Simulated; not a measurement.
Geometry optimisation: input, command and trajectory.

```yaml
crystal:
  lattice:
    - [4.9149661767, 0.0, 0.0]
    - [-2.4574830884, 4.2564855678, 0.0]
    - [0.0, 0.0, 5.43130114]
  atoms:
    - { symbol: Si, position: [0.53108859, 0.53108859, 0.0] }
    - { symbol: Si, position: [0.0, 0.46891141, 0.66666667] }
    - { symbol: Si, position: [0.46891141, 0.0, 0.33333333] }
    - { symbol: O, position: [0.26922311, 0.41339429, 0.78489098] }
    - { symbol: O, position: [0.58660571, 0.85582882, 0.11822431] }
    - { symbol: O, position: [0.14417118, 0.73077689, 0.45155765] }
    - { symbol: O, position: [0.41339429, 0.26922311, 0.21510902] }
    - { symbol: O, position: [0.73077689, 0.14417118, 0.54844235] }
    - { symbol: O, position: [0.85582882, 0.58660571, 0.88177569] }
basis:
  ecutwfc: 500
kpoints:
  mp_grid: { grid: [6, 6, 4] }
hamiltonian:
  xc: r2scan
scf:
  occupations: { method: gaussian, width: 0.02 }
output:
  forces: true
  stress: true
  eigenvalues: true
relax:
  adjacent_minimum: "off"
  f_tol: 0.005
  max_steps: 80
  cell: { stress_tol: 0.05 }
```

```bash
dft run input.yaml --threads 2 --pin off --max-ram 5120MiB --backend cpu --events-out ev --progress --plain --runs-dir out
```

All numbers below come from DFT r2SCAN, scalar-relativistic, plane waves, PAW.

Of 4 frames 3 are shown, positions in Å and forces in eV/Å; the SCF threshold varies from step to step. Steps run on the plane waves of an earlier cell, with a Pulay correction in the pressure. The basis is chosen afresh for the last frame, the zero of the energies, and at times for earlier ones too; energy and pressure step there, also at an unchanged geometry.

```xyz
9
Lattice="4.9150 0.0000 0.0000 -2.4575 4.2565 0.0000 0.0000 0.0000 5.4313" Properties=species:S:1:pos:R:3:forces:R:3 pbc="T T T" step=1 free_energy_over_end_meV_per_atom=0.04 pressure_GPa=0.02
Si    1.3051    2.2606    0.0000   -0.0015   -0.0025    0.0000
Si   -1.1523    1.9959    3.6209   -0.0015    0.0025    0.0000
Si    2.3047    0.0000    1.8104    0.0029    0.0000    0.0000
O     0.3073    1.7596    4.2630   -0.0057   -0.0142   -0.0097
O     0.7800    3.6428    0.6421    0.0151    0.0021   -0.0097
O    -1.0873    3.1105    2.4525   -0.0094    0.0120   -0.0097
O     1.3702    1.1459    1.1683   -0.0094   -0.0120    0.0097
O     3.2374    0.6137    2.9788    0.0151   -0.0021    0.0097
O     2.7648    2.4969    4.7892   -0.0057    0.0142    0.0097
9
Lattice="4.9169 0.0000 0.0000 -2.4584 4.2581 0.0000 0.0000 0.0000 5.4268" Properties=species:S:1:pos:R:3:forces:R:3 pbc="T T T" step=2 free_energy_over_end_meV_per_atom=0.02 pressure_GPa=0.01
Si    1.3056    2.2613    0.0000   -0.0013   -0.0022    0.0000
Si   -1.1529    1.9969    3.6179   -0.0013    0.0022    0.0000
Si    2.3058    0.0000    1.8089    0.0026    0.0000    0.0000
O     0.3071    1.7602    4.2590   -0.0031   -0.0113   -0.0060
O     0.7805    3.6441    0.6411    0.0113    0.0030   -0.0060
O    -1.0877    3.1121    2.4500   -0.0082    0.0083   -0.0060
O     1.3708    1.1461    1.1678   -0.0082   -0.0083    0.0060
O     3.2389    0.6141    2.9768    0.0113   -0.0030    0.0060
O     2.7656    2.4980    4.7857   -0.0031    0.0113    0.0060
9
Lattice="4.9209 0.0000 0.0000 -2.4605 4.2616 0.0000 0.0000 0.0000 5.4164" Properties=species:S:1:pos:R:3:forces:R:3 pbc="T T T" step=4 free_energy_over_end_meV_per_atom=0.00 pressure_GPa=0.00
Si    1.3065    2.2630    0.0000    0.0001    0.0001    0.0000
Si   -1.1539    1.9987    3.6109    0.0001   -0.0001    0.0000
Si    2.3079    0.0000    1.8055   -0.0001    0.0000    0.0000
O     0.3071    1.7610    4.2497   -0.0005   -0.0025   -0.0009
O     0.7818    3.6470    0.6388    0.0024    0.0008   -0.0009
O    -1.0889    3.1152    2.4443   -0.0019    0.0017   -0.0009
O     1.3716    1.1464    1.1666   -0.0019   -0.0017    0.0009
O     3.2423    0.6146    2.9721    0.0024   -0.0008    0.0009
O     2.7675    2.5006    4.7776   -0.0005    0.0025    0.0009
```

The run took 45 s on 2 threads of Arm Neoverse V1 (shared host), peak memory 0.56 GiB.